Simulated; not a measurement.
## GaAs, space group Pmm2: a phonon calculation by linear response, step by step

Program: an electronic-structure code through its Python package.

`POSCAR`
```text
GaAs
1.0
   2.67506300    0.00000000    0.00000000
   0.00000000    5.26947800    0.00000000
   0.00000000    0.00000000    2.82210000
Ga As
1 1
Direct
   0.00000000    0.50000000    0.64938700
   0.00000000    0.00000000    0.00061300
```

Run as a notebook:

**Cell 1**
```python
from pathlib import Path
import warnings

import dft as az
from ase.io import read
import numpy as np

SETTINGS = {
    "filling": "Marzari-Vanderbilt",
    "ecut": 450,
    "kmesh": (6, 4, 6),
}
```

**Cell 2**
```python
warnings.simplefilter("ignore", az.DeckWarning)
```

**Cell 3**
```python
atoms = read("POSCAR", format="vasp")
gaas = az.Crystal.from_ase(atoms)
```

**Cell 4**
```python
base = (
    gaas.calculation()
    .occupations(SETTINGS["filling"])
    .basis(SETTINGS["ecut"])
    .functional(az.Functional.LDA)
    .kpoints(*SETTINGS["kmesh"])
    .phonons("dfpt", points=[(0, 0, 0), (0.5, 0, 0)])
)
done = base.run(runs_dir="runs")
ph = done.phonons
```
Output:
```text
RunWarning: eigensolver did not converge (k=45): 1 band(s) unlocked after 20 sweeps at ethr=1.00e-12 eV (lowest unlocked band 17, counted from 0; max residual 9.00e-5 eV among the unlocked bands, 9.00e-5 eV over every band); it also stands for any lines of [...]
```

**Cell 5**
```python
for q in ph.qpoints:
    thz = np.asarray(q.omega_inv_cm) / 33.35641
    print("q = ({:.2f}, {:.2f}, {:.2f})".format(*q.q_frac), np.round(thz, 2) + 0.0, "THz")
```
Output:
```text
q = (0.00, 0.00, 0.00) [-1.21  0.    0.    0.    1.73  2.73] THz
q = (0.50, 0.00, 0.00) [0.69 0.85 2.39 2.53 2.73 4.62] THz
```

The cell isn't relaxed first, so the values belong to this volume. For a metal this k-point mesh is coarse: on a finer one energies can move by several to tens of meV an atom and pressures by half a GPa or more, differences at one mesh by less. A negative frequency stands for an imaginary mode. No non-analytic term is added, so at the zone centre the longitudinal optical modes of a polar crystal aren't split off. The structure comes from a database of computed cells and needn't be a stable or known phase. Warnings are shown shortened and without file and line. The structure is taken as given; imaginary modes can come from an unrelaxed or unstable start. The script silences the warnings on its input, which a real study should read. Hardware and time: 35 s on 1 thread of Intel(R) Xeon(R) Processor @ 2.30GHz (shared host), peak memory 0.72 GiB.
